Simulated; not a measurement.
# LiBr: a single-point run

Aim: a sound single-point run of LiBr. The structure is shown as the input types it.

Computed with an electronic-structure code (density functional or hybrid calculation with the settings of its input, plane waves (as first typed), unless a step's input says otherwise).

**1. The starting structure**

The structure is cubic, space group Fm-3m (No. 225). The conventional cell has a = 5.479 Å, b = 5.479 Å, c = 5.479 Å, α = 90.00°, β = 90.00°, γ = 90.00°. Around Li (site symmetry m-3m) lie 6 Br at 2.74 Å. Around Br (site symmetry m-3m) lie 6 Li at 2.74 Å.

Structure file:

```
CELL_PARAMETERS angstrom
0.00000 2.73955 2.73955
2.73955 0.00000 2.73955
2.73955 2.73955 0.00000
ATOMIC_POSITIONS crystal
Li 0.00000 0.00000 0.00000
Br 0.50000 0.50000 0.50000
```

**2. The run**

input.yaml

```yaml
crystal:
  lattice:
    - [0.0, 2.7395485832, 2.7395485832]
    - [2.7395485832, 0.0, 2.7395485832]
    - [2.7395485832, 2.7395485832, 0.0]
  atoms:
    - { symbol: Li, position: [0.0, 0.0, 0.0] }
    - { symbol: Br, position: [0.5, 0.5, 0.5] }
kpoints:
  mp_grid: { grid: [6, 6, 6] }
hamiltonian:
  xc: pbe
scf:
  occupations: { method: fixed }
  n_extra_bands: 4
  max_iter: 100
output:
  forces: true
  stress: true
  eigenvalues: true
basis:
  ecutwfc: 160
```

On the command line:

```sh
> dft run input.yaml --threads 4 --pin off --max-ram 3686MiB --backend cpu --events-out ev --progress --plain --runs-dir out
```

**Question.** How will this run end, and is anything wrong with its input?

This run ends as converged, with warnings (cutoff below recommended). Its log warns: «basis.ecutwfc = 160 eV is below the records' recommended 420 eV ...»

The suspect setting: basis.ecutwfc is 160. With so few plane waves the basis is incomplete by a wide margin. The potentials' recommended cutoff is 420 eV.

To check: delete basis.ecutwfc (the default then holds).

Time and hardware: of two timed runs behind this (inputs of 2 atoms), the shorter took 0.29 s of wall time and the longer 0.58 s, on 4 threads of Arm Neoverse N1. Among them: PBE single point, 0.58 s. The hosts were shared with other jobs. The program was a development build.
